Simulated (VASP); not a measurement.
Set up this calculation in VASP 6.6.1, as the native input.

```yaml
Task: single point
Functional: PBE
Potentials_or_basis: VASP PAW PBE potentials, release 64 (Ga_d, P)
Cutoff: 520 eV
k_mesh: 8 × 8 × 4
Occupations: gaussian, width 0.016 eV
Spin: no spin polarisation
Further_INCAR_settings: ALGO = Normal; EDIFF = 1e-06; NBANDS = 26
```

The structure of GaP lies in POSCAR:

```
GaP
1.0
    3.8417188846      0.0000000000      0.0000000000
   -1.9208594423      3.3270261483      0.0000000000
    0.0000000000      0.0000000000      6.3329327300
Ga P
2 2
Direct
    0.3333333333      0.6666666667      0.0000544900
    0.6666666667      0.3333333333      0.5000544900
    0.3333333333      0.6666666667      0.3739455100
    0.6666666667      0.3333333333      0.8739455100
```

Measurements of this composition are mostly on another form, of space group No. 216.

The input as run:

INCAR

```
  PREC = Accurate
  ENCUT = 520
  EDIFF = 1E-6
  ISMEAR = 0
  SIGMA = 0.016
  LREAL = False
  LASPH = True
  NELM = 100
  ALGO = Normal
  ISIF = 2
  LWAVE = False
  LCHARG = False
  GGA = PE
  NBANDS = 26
```

KPOINTS

```
regular mesh
0
Gamma
  8 8 4
```

Potentials or basis: VASP PAW PBE potentials, release 64 (Ga_d, P).

Run with:

```sh
$ cat potpaw_PBE.64/Ga_d/POTCAR potpaw_PBE.64/P/POTCAR > POTCAR
$ mpirun -np 1 vasp_std > vasp.out
```

It gave:

```json
{
  "Pressure": "2.4 GPa",
  "Band gap on the k mesh": "1.37 eV, direct"
}
```

It took 51 s on 1 thread of Intel(R) Xeon(R) Platinum 8488C (Sapphire Rapids), with other jobs on the host, peak memory 0.21 GiB.
